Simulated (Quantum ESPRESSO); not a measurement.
# AsP (R3m) in Quantum ESPRESSO: convergence with k mesh

Aim: find how far k mesh must go before the results for AsP settle, at PBE. This setting moves, with any that are tied to it; all else stays.

All numbers are computed with Quantum ESPRESSO 7.5; they aren't measurements. Logs are shortened: lines on timing, memory, paths and dates and some standing lists are left out, and cuts for length are marked.

## Step 1: The structure

It takes space group R3m (No. 160, trigonal). The conventional cell has a = 3.685 Å, b = 3.685 Å, c = 9.979 Å, α = 90.00°, β = 90.00°, γ = 120.00°. Around As (site symmetry 3m) lie 3 P at 2.45 Å. Around P (site symmetry 3m) lie 3 As at 2.45 Å.

The cell comes from a database or a generator and needn't be the stable form of this composition.

## Step 2: With k mesh 1 × 1 × 1

The input, pw.in:

```
&CONTROL
  calculation = 'scf'
  prefix = 'pwscf'
  outdir = './tmp'
  pseudo_dir = './pseudo'
  tprnfor = .true.
  tstress = .true.
  disk_io = 'nowf'
/
&SYSTEM
  ibrav = 0
  nat = 2
  ntyp = 2
  ecutwfc = 70
  nbnd = 16
  occupations = 'smearing'
  smearing = 'fd'
  degauss = 0.00999582
/
&ELECTRONS
  conv_thr = 4d-10
  electron_maxstep = 120
  mixing_beta = 0.5
/
ATOMIC_SPECIES
As    74.9216 33_As_15_1.8_2.1_pbe_n_v1.0.upf
P     30.9738 15_P_5_1.8_1.9_pbe_n_v1.0.upf
CELL_PARAMETERS angstrom
   1.8426322155    1.0638442056    3.3262746275
  -1.8426322155    1.0638442056    3.3262746275
   0.0000000000   -2.1276884113    3.3262746275
ATOMIC_POSITIONS crystal
As     0.7725230000    0.7725230000    0.7725230000
P      0.2274770000    0.2274770000    0.2274770000
K_POINTS automatic
1 1 1 0 0 0
```

Potentials or basis: SPMS 1.0 PBE.

Launch:

```
> OMP_NUM_THREADS=1 pw.x -in pw.in > pw.out
```

pw.out:

```text
This program is part of the open-source Quantum ESPRESSO suite
     for quantum simulation of materials; please cite
         "P. Giannozzi et al., J. Phys.:Condens. Matter 21 395502 (2009);
         "P. Giannozzi et al., J. Phys.:Condens. Matter 29 465901 (2017);
         "P. Giannozzi et al., J. Chem. Phys. 152 154105 (2020);
     in publications or presentations arising from this work. More details at

     Message from routine setup:
     using ibrav=0 with symmetry is DISCOURAGED, use correct ibrav instead

     G-vector sticks info
     --------------------
     sticks:   dense  smooth     PW     G-vecs:    dense   smooth      PW
     Sum        1021    1021    253                20835    20835    2615

     Using Slab Decomposition

     bravais-lattice index     =            0
     lattice parameter (alat)  =       7.4617  a.u.
     unit-cell volume          =     264.0114 (a.u.)^3
     number of atoms/cell      =            2
     number of atomic types    =            2
     number of electrons       =        20.00
     number of Kohn-Sham states=           16
     kinetic-energy cutoff     =      70.0000  Ry
     charge density cutoff     =     280.0000  Ry
     scf convergence threshold =      4.0E-10
     mixing beta               =       0.5000
     number of iterations used =            8  plain     mixing
     Exchange-correlation= PBE
                           (   1   4   3   4   0   0   0)

     celldm(1)=   7.461705  celldm(2)=   0.000000  celldm(3)=   0.000000
     celldm(4)=   0.000000  celldm(5)=   0.000000  celldm(6)=   0.000000

     crystal axes: (cart. coord. in units of alat)
               a(1) = (   0.466659   0.269426   0.842401 )
               a(2) = (  -0.466659   0.269426   0.842401 )
               a(3) = (   0.000000  -0.538851   0.842401 )

     reciprocal axes: (cart. coord. in units 2 pi/alat)
               b(1) = (  1.071447  0.618600  0.395694 )
               b(2) = ( -1.071447  0.618600  0.395694 )
               b(3) = (  0.000000 -1.237200  0.395694 )

     PseudoPot. # 1 for As read from file:
     33_As_15_1.8_2.1_pbe_n_v1.0.upf
     Pseudo is Norm-conserving + core correction, Zval = 15.0
     Generated using ONCVPSP code by D. R. Hamann
     Using radial grid of 1350 points,  6 beta functions with:
                l(1) =   0
                l(2) =   0
                l(3) =   1
                l(4) =   1
                l(5) =   2
                l(6) =   2

     PseudoPot. # 2 for P  read from file:
     15_P_5_1.8_1.9_pbe_n_v1.0.upf
     Pseudo is Norm-conserving + core correction, Zval =  5.0
     Generated using ONCVPSP code by D. R. Hamann
     Using radial grid of 1300 points,  6 beta functions with:
                l(1) =   0
                l(2) =   0
                l(3) =   1
                l(4) =   1
                l(5) =   2
                l(6) =   2

     atomic species   valence    mass     pseudopotential
     As               15.00    74.92160     As( 1.00)
     P                 5.00    30.97380     P ( 1.00)

      6 Sym. Ops. (no inversion) found

   Cartesian axes

     site n.     atom                  positions (alat units)
         1        As     tau(   1) = (   0.0000000  -0.0000000   1.9523225  )
         2        P      tau(   2) = (  -0.0000000  -0.0000000   0.5748806  )

     number of k points=     1  Fermi-Dirac smearing, width (Ry)=  0.0100
                       cart. coord. in units 2pi/alat
        k(    1) = (   0.0000000   0.0000000   0.0000000), wk =   2.0000000

     Dense  grid:    20835 G-vectors     FFT dimensions: (  40,  40,  40)

     Initial potential from superposition of free atoms

     starting charge      19.9996, renormalised to      20.0000
     Starting wfcs are   13 randomized atomic wfcs +    3 random wfcs

     Self-consistent Calculation

     iteration #  1     ecut=    70.00 Ry     beta= 0.50
     Davidson diagonalization with overlap
     ethr =  1.00E-02,  avg # of iterations =  7.0

     Threshold (ethr) on eigenvalues was too large:
     Diagonalizing with lowered threshold

     Davidson diagonalization with overlap
     ethr =  8.94E-04,  avg # of iterations =  1.0

     total energy              =    -210.86623532 Ry
     estimated scf accuracy    <       0.18373251 Ry

     iteration #  2     ecut=    70.00 Ry     beta= 0.50
     Davidson diagonalization with overlap
     ethr =  9.19E-04,  avg # of iterations =  2.0

     total energy              =    -210.87682197 Ry
     estimated scf accuracy    <       0.05705455 Ry

     iteration #  3     ecut=    70.00 Ry     beta= 0.50
     Davidson diagonalization with overlap
     ethr =  2.85E-04,  avg # of iterations =  2.0

     total energy              =    -210.88696385 Ry
     estimated scf accuracy    <       0.01572645 Ry

     iteration #  4     ecut=    70.00 Ry     beta= 0.50
     Davidson diagonalization with overlap
     ethr =  7.86E-05,  avg # of iterations =  2.0

     total energy              =    -210.88860257 Ry
     estimated scf accuracy    <       0.00022381 Ry

     iteration #  5     ecut=    70.00 Ry     beta= 0.50
     Davidson diagonalization with overlap
     ethr =  1.12E-06,  avg # of iterations =  7.0

     total energy              =    -210.88864902 Ry
     estimated scf accuracy    <       0.00002803 Ry

     iteration #  6     ecut=    70.00 Ry     beta= 0.50
     Davidson diagonalization with overlap
     ethr =  1.40E-07,  avg # of iterations =  2.0

     total energy              =    -210.88865426 Ry
     estimated scf accuracy    <       0.00000162 Ry

     iteration #  7     ecut=    70.00 Ry     beta= 0.50
     Davidson diagonalization with overlap
     ethr =  8.11E-09,  avg # of iterations =  2.0

     total energy              =    -210.88865446 Ry
     estimated scf accuracy    <       0.00000021 Ry

     iteration #  8     ecut=    70.00 Ry     beta= 0.50
     Davidson diagonalization with overlap
     ethr =  1.04E-09,  avg # of iterations =  2.0

     total energy              =    -210.88865451 Ry
     estimated scf accuracy    <          4.4E-09 Ry

     iteration #  9     ecut=    70.00 Ry     beta= 0.50
     Davidson diagonalization with overlap
     ethr =  2.20E-11,  avg # of iterations =  2.0

     total energy              =    -210.88865451 Ry
     estimated scf accuracy    <          8.8E-10 Ry

     iteration # 10     ecut=    70.00 Ry     beta= 0.50
     Davidson diagonalization with overlap
     ethr =  4.41E-12,  avg # of iterations =  2.0

     End of self-consistent calculation

          k = 0.0000 0.0000 0.0000 (  2615 PWs)   bands (ev):

   -24.5238 -24.4973 -24.4973 -24.4486 -24.4486  -4.0516   6.5557   8.5420
     8.8640   8.8640  12.7926  14.0171  14.0171  17.3146  17.3147  18.1595

     the Fermi energy is    10.8786 ev

!    total energy              =    -210.88865451 Ry
     estimated scf accuracy    <          4.1E-11 Ry
     smearing contrib. (-TS)   =      -0.00000048 Ry
     internal energy E=F+TS    =    -210.88865403 Ry

     The total energy is F=E-TS. E is the sum of the following terms:
     one-electron contribution =     -96.22014111 Ry
     hartree contribution      =      58.43946545 Ry
     xc contribution           =     -45.54712925 Ry
     ewald contribution        =    -127.56084911 Ry

     convergence has been achieved in  10 iterations

     Forces acting on atoms (cartesian axes, Ry/au):

     atom    1 type  1   force =     0.00000000    0.00000000   -0.10339260
     atom    2 type  2   force =    -0.00000000   -0.00000000    0.10339260

     Total force =     0.146219     Total SCF correction =     0.000020

     Computing stress (Cartesian axis) and pressure

          total   stress  (Ry/bohr**3)                   (kbar)     P=      806.54
   0.00473027  -0.00000000   0.00000000          695.85       -0.00        0.00
   0.00000000   0.00473027   0.00000000            0.00      695.85        0.00
   0.00000000   0.00000000   0.00698761            0.00        0.00     1027.91

=------------------------------------------------------------------------------=
   JOB DONE.
=------------------------------------------------------------------------------=
```

Wall time 1.2 s (1 thread of Arm Neoverse V2, shared host); peak memory 0.05 GiB.

Results:

| Property | Result |
| --- | --- |
| Free energy | -2869.2863 eV |
| Pressure | 80.7 GPa |
| Largest force | 2.658 eV/Å |
| Band gap on the k mesh | 3.93 eV, direct |

## Step 3: With k mesh 3 × 3 × 3

pw.in, as its differences from that of step 2:

```diff
@@ -35,2 +35,2 @@
 K_POINTS automatic
-1 1 1 0 0 0
+3 3 3 0 0 0
```

Potentials or basis: SPMS 1.0 PBE.

Launch:

```
> OMP_NUM_THREADS=1 pw.x -in pw.in > pw.out
```

It took 3.8 s on 1 thread of Arm Neoverse V2, shared host; peak memory 0.05 GiB.

What came out:

```yaml
Free_energy: -2880.8120 eV
Pressure: 1.4 GPa
Largest_force: 0.493 eV/Å
Band_gap_on_the_k_mesh: 1.27 eV, indirect (least direct gap 1.44 eV)
```

## Step 4: With k mesh 4 × 4 × 4

pw.in, as its differences from that of step 3:

```diff
@@ -35,2 +35,2 @@
 K_POINTS automatic
-3 3 3 0 0 0
+4 4 4 0 0 0
```

Launch:

```
> OMP_NUM_THREADS=1 pw.x -in pw.in > pw.out
```

Wall time 8.1 s (1 thread of Arm Neoverse V2, shared host); peak memory 0.05 GiB.

Results:

```
Free energy   : -2880.7864 eV
Pressure      : -0.1 GPa
Largest force : 0.367 eV/Å
```

## Step 5: With k mesh 5 × 5 × 5

pw.in, as its differences from that of step 4:

```diff
@@ -35,2 +35,2 @@
 K_POINTS automatic
-4 4 4 0 0 0
+5 5 5 0 0 0
```

Launch:

```
> OMP_NUM_THREADS=1 pw.x -in pw.in > pw.out
```

Wall time 11 s (1 thread of Arm Neoverse V2, shared host); peak memory 0.05 GiB.

What came out:

| Item | Value |
| --- | --- |
| Free energy | -2880.7641 eV |
| Pressure | -0.3 GPa |
| Largest force | 0.210 eV/Å |

## Step 6: With k mesh 7 × 7 × 7

pw.in, as its differences from that of step 5:

```diff
@@ -35,2 +35,2 @@
 K_POINTS automatic
-5 5 5 0 0 0
+7 7 7 0 0 0
```

Potentials or basis: SPMS 1.0 PBE.

Launch:

```
> OMP_NUM_THREADS=1 pw.x -in pw.in > pw.out
```

Wall time 24 s (1 thread of Arm Neoverse V2, shared host); peak memory 0.07 GiB.

It converged, with:

```
Free energy   : -2880.7310 eV
Pressure      : -0.3 GPa
Largest force : 0.053 eV/Å
```

## Step 7: With k mesh 8 × 8 × 8

pw.in, as its differences from that of step 6:

```diff
@@ -35,2 +35,2 @@
 K_POINTS automatic
-7 7 7 0 0 0
+8 8 8 0 0 0
```

Launch:

```
> OMP_NUM_THREADS=1 pw.x -in pw.in > pw.out
```

It took 35 s on 1 thread of Arm Neoverse V2, shared host; peak memory 0.08 GiB.

The run converged. Its results:

* Free energy: -2880.7219 eV
* Pressure: -0.3 GPa
* Largest force: 0.020 eV/Å
* Band gap on the k mesh: none (metal or under the smearing width)

## Step 8: With k mesh 9 × 9 × 9

pw.in, as its differences from that of step 7:

```diff
@@ -35,2 +35,2 @@
 K_POINTS automatic
-8 8 8 0 0 0
+9 9 9 0 0 0
```

Launch:

```
> OMP_NUM_THREADS=1 pw.x -in pw.in > pw.out
```

It took 45 s on 1 thread of Arm Neoverse V2, shared host; peak memory 0.1 GiB.

Results (log left out):

```
Free energy            : -2880.7174 eV
Pressure               : -0.3 GPa
Largest force          : 0.008 eV/Å
Band gap on the k mesh : none (metal or under the smearing width)
```

## Step 9: With k mesh 11 × 11 × 11

pw.in, as its differences from that of step 8:

```diff
@@ -35,2 +35,2 @@
 K_POINTS automatic
-9 9 9 0 0 0
+11 11 11 0 0 0
```

Potentials or basis: SPMS 1.0 PBE.

Launch:

```
> OMP_NUM_THREADS=1 pw.x -in pw.in > pw.out
```

Wall time 78 s (1 thread of Arm Neoverse V2, shared host); peak memory 0.14 GiB.

Results (log left out):

| Item | Value |
| --- | --- |
| Free energy | -2880.7124 eV |
| Pressure | -0.3 GPa |
| Largest force | 0.007 eV/Å |
| Band gap on the k mesh | none (metal or under the smearing width) |

## Step 10: With k mesh 13 × 13 × 13

pw.in, as its differences from that of step 9:

```diff
@@ -35,2 +35,2 @@
 K_POINTS automatic
-11 11 11 0 0 0
+13 13 13 0 0 0
```

Launch:

```
> OMP_NUM_THREADS=1 pw.x -in pw.in > pw.out
```

It took 2.1 min on 1 thread of Arm Neoverse V2, shared host; peak memory 0.19 GiB.

It converged, with:

| Quantity | Value |
| --- | --- |
| Free energy | -2880.7101 eV |
| Pressure | -0.2 GPa |
| Largest force | 0.006 eV/Å |
| Band gap on the k mesh | none (metal or under the smearing width) |

## Step 11: Summary

```tsv
k mesh	energy less the tightest run, at zero smearing (meV/atom)	pressure (GPa)	largest force (eV/Å)	SCF cycles	CPU time (s)	peak memory (GiB)
1 × 1 × 1	5708.13	80.65	2.658	10	1.2	0.05
3 × 3 × 3	-53.56	1.38	0.493	9	3.7	0.05
4 × 4 × 4	-36.36	-0.07	0.367	9	8.1	0.05
5 × 5 × 5	-26.08	-0.32	0.210	9	11	0.05
7 × 7 × 7	-11.01	-0.25	0.053	9	24	0.07
8 × 8 × 8	-6.17	-0.30	0.020	9	35	0.08
9 × 9 × 9	-4.20	-0.28	0.008	9	45	0.1
11 × 11 × 11	-1.51	-0.27	0.007	9	78	0.14
13 × 13 × 13	0.00	-0.24	0.006	9	120	0.19
```

Against the tightest run, the pressure stays within 0.1 GPa from 5 × 5 × 5 on; the largest force stays within 0.005 eV/Å from 9 × 9 × 9 on. Not settled before the last step: the energy (to 1 meV/atom). Meshes of other sizes hit other points, so gaps and Fermi surfaces needn't settle smoothly. The tightest run that finished is the yardstick and may itself not be fully converged.
